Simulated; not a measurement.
## Si: Al on a Si site

Theory: DFT PBE, scalar-relativistic, plane waves, PAW. Run with 420 eV cutoff, 4×4×4 k-mesh, Gaussian smearing of 0.01 eV, collinear spin in charge 0 alone.

Host crystal, relaxed:

```
Si
1.0
     0.00000    2.73505    2.73505
     2.73505    0.00000    2.73505
     2.73505    2.73505    0.00000
Si
2
Direct
  0.25000 0.25000 0.25000
  0.00000 0.00000 0.00000
```

Supercell of 16 atoms, rows in host cell vectors: 0 -2 2; 0 0 2; -2 0 2. Atoms relax at the host's cell, keeping the symmetry that the supercell leaves at the site. The cell is small, so energies carry finite-size errors of tenths of an eV. The host's Kohn–Sham gap is 0.61 eV. Atoms are taken from and returned to the elements' standard states. Charged cells are corrected for image charges with the computed static dielectric tensor (mean 13.0) and aligned with the host's potential at far atoms (alignment terms reach 0.22 eV; the program doubts the alignment in some charges, where it is up to 0.11 eV). No band-filling term is added, and the Fermi level counts from the host's valence band top.

Starting moments were lost in some runs.

Defect: Al on a Si site at (0.250, 0.250, 0.250) of the host cell.

(1) What is the formation energy of the neutral defect?

(2) Does the neutral defect carry a moment, and how do its surroundings relax?

(3) Charges +1, 0, -1 were computed. Which is stable where in the gap?

Results:

(1) 0.99 eV.

(2) It adds no moment. The nearest neighbours before are 4 Si at 2.37 Å; after relaxation the atoms near the site are 4 Si at 2.41 Å; the largest move is 0.04 Å.

(3) Among the charges computed the stable one is 0 at the valence band top, changing to -1 at 0.33 eV. In charge +1 the extra carrier would gain by moving to a band edge of the host, so it isn't bound in the gap. In charge +1, 0 the cell has partly filled bands: a level of the defect may be part filled, the carrier may sit in the host's bands, or levels may cross between the k points, so transitions that involve it are doubtful. Levels between neighbouring charges: (+1/0) -0.40 eV, (0/-1) 0.33 eV.

Time and hardware: 6 of the runs behind this took 1.4 to 36 s of wall time each (median 6.9 s), on 1 to 4 threads of Arm Neoverse V1 or Intel Xeon 6975P-C (Granite Rapids), where recorded. For example: PBE single point, 2.5 s on 4 threads; PBE relaxation (3 runs), 11 to 36 s each on 4 threads. Launch command of the longest: `dft run input.yaml --threads 4 --pin off --max-ram 10240MiB --backend cpu --events-out ev --progress --plain --runs-dir out`. Each time covers all that its run computed. Some machines were shared, and the program was a development build.
